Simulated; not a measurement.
Crystal: BaF2.

```
CELL_PARAMETERS angstrom
4.45539 0.00000 0.00000
-2.22770 3.85848 0.00000
0.00000 0.00000 6.21667
ATOMIC_POSITIONS crystal
Ba 0.66667 0.33333 0.75000
Ba 0.33333 0.66667 0.25000
F 0.33333 0.66667 0.75000
F 0.66667 0.33333 0.25000
F 0.00000 0.00000 0.00000
F 0.00000 0.00000 0.50000
```

The cell comes from a database or a generator and needn't be the stable form of this composition.

| Item | Value |
| --- | --- |
| Program | unnamed code |
| Task | single point |
| Functional | PBE |
| Potentials or basis | built-in PAW |
| Cutoff | 420 eV (not typed: the program's choice for these potentials) |
| k mesh | 7 × 7 × 5 |
| Occupations | fermi-dirac, width 0.05 eV |
| Spin | no spin polarisation |

On this cell: pressure -0.9 GPa; largest force under 0.003 eV/Å; band gap on the k mesh 5.98 eV, direct.

The same run follows on a disturbed copy (atoms moved at random, drawn with an rms of 0.05 Å):

```xyz
6
Lattice="4.4554 0.0000 0.0000 -2.2277 3.8585 0.0000 0.0000 0.0000 6.2167" Properties=species:S:1:pos:R:3 pbc="T T T"
Ba    2.1890    1.3227    4.6203
Ba   -0.0081    2.6007    1.6017
F    -0.0041    2.5828    4.6341
F     2.1981    1.2891    1.5613
F    -0.0217    0.0077   -0.0152
F     0.0280   -0.0004    3.1064
```

What changes?

The energy moves by +2.8 meV/atom; pressure -0.8 GPa; largest force 0.309 eV/Å; band gap on the k mesh 5.98 eV, direct.

Forces in eV/Å, atoms in the order of the input:
```
Ba   0.119 -0.081  0.273
Ba  -0.088 -0.067 -0.259
F   -0.107  0.078 -0.078
F    0.117  0.093  0.063
F    0.002 -0.016  0.026
F   -0.043 -0.007 -0.026
```

Stress tensor (GPa, compression positive):
```
-1.18 -0.41  0.01
-0.41 -1.34 -0.01
 0.01 -0.01  0.00
```

Caveats: odd divisions of the mesh miss points on the zone boundary, where band edges often lie, so the gap on the mesh can be too wide; spin-orbit coupling is left out, which moves the levels of the heavy elements.

A k mesh can miss the band edges.

Cost: of two timed runs behind this (PBE single point; inputs of 6 atoms), the shorter took 4.7 s of wall time and the longer 24 s, on 2 threads of Arm Neoverse V1. Launch command: `dft run input.yaml --threads 2 --pin off --max-ram 5120MiB --backend cpu --events-out ev --progress --plain --runs-dir out`. The hosts were shared with other jobs. The program was a development build.
